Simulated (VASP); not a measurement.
HfPt:

```
Hf Pt
1.0
     3.23000    0.00000    0.00000
     0.00000    3.23000    0.00000
     0.00000    0.00000    3.23000
Hf Pt
1 1
Direct
  0.00000 0.00000 0.00000
  0.50000 0.50000 0.50000
```

* Program: VASP 6.6.1
* Task: relaxation of cell and atoms
* Functional: r2SCAN
* Potentials or basis: VASP PAW PBE potentials, release 64 (Hf_pv, Pt)
* Cutoff: 600 eV
* k mesh: 6 × 6 × 6
* Occupations: gaussian, width 0.1 eV
* Spin: no spin polarisation

At the start: pressure 16.3 GPa; volume 16.85 Å³/atom.

Q: Where does the relaxation end?

A: Over 4 steps the energy falls by 61.2 meV/atom and the volume is 18.12 Å³/atom (+7.6 %); space group Pm-3m (No. 221, to 0.05 Å).

Step by step:
```csv
step,energy change (eV),largest force (eV/Å),pressure (GPa),volume (Å³)
1,0.0000,0.0000,16.27,33.70
2,0.4039,0.0000,-22.11,42.75
3,-0.1221,0.0000,-0.77,36.38
4,-0.1225,0.0000,-0.05,36.24
```

Final structure:
```
Hf Pt
1.0
     3.30937    0.00000    0.00000
     0.00000    3.30937    0.00000
     0.00000    0.00000    3.30937
Hf Pt
1 1
Direct
  0.00000 0.00000 0.00000
  0.50000 0.50000 0.50000
```

Caveat: the PAW data sets were made with another functional, which shifts forces and pressure a little.

The r2SCAN cell relaxation behind this (2 atoms in its input) took 85 s (wall time) on one MPI rank of Intel Xeon 6975P-C (Granite Rapids). Launch command: `mpirun -np 1 vasp_std > vasp.out`. The host was shared with other jobs, which can slow a run.
